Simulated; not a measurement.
# SnPd3, a database entry at a rescaled volume

```yaml
crystal:
  lattice:
    - [3.99452, 0.00000, 0.00000]
    - [0.00000, 3.99452, 0.00000]
    - [0.00000, 0.00000, 3.99452]
  atoms:
    - { symbol: Pd, position: [0.50000, 0.50000, 0.00000] }
    - { symbol: Pd, position: [0.00000, 0.50000, 0.50000] }
    - { symbol: Pd, position: [0.50000, 0.00000, 0.50000] }
    - { symbol: Sn, position: [0.00000, 0.00000, 0.00000] }
```

The numbers come from plane-wave PAW DFT: PBE, no spin polarisation, 420 eV, 9×9×9 Γ-centred k points, fermi-dirac occupations (width 0.1 eV). Nothing was relaxed.

Metal or insulator?

It is a metal, with about 0.63 states/eV a cell as the mean within 0.25 eV of the Fermi level, mostly Pd d (82 %).

Are the atoms at rest?

The forces vanish by the symmetry of the sites.

What is the formation energy?

-0.49 eV an atom against the elements' usual phases (free molecules for gases, crystals otherwise, with no correction for O₂ or N₂), so it is bound against them; other compounds may still compete. Relaxing would lower it.

How is the charge shared?

Bader charges in e: Sn +0.88, Pd -0.29. In the mean Sn gives up most and Pd takes most.

Is the cell too large or too small?

The pressure is 5.5 GPa (compression positive), so with the atoms held at these fractions the cell would first expand.

What do density and ELF say about some of the short contacts?

Pd–Pd at 2.82 Å: least valence density 0.27 e/Å³ and ELF 0.21 there. Pd–Sn at 2.82 Å: least valence density 0.28 e/Å³ and ELF 0.28 there. Both are smooth PAW fields, read partly inside the augmentation spheres.

Origin: a database entry at a rescaled volume.

The run behind this (4 atoms in its input) took 18 s of wall time on one thread (processor not recorded). The program was a development build.
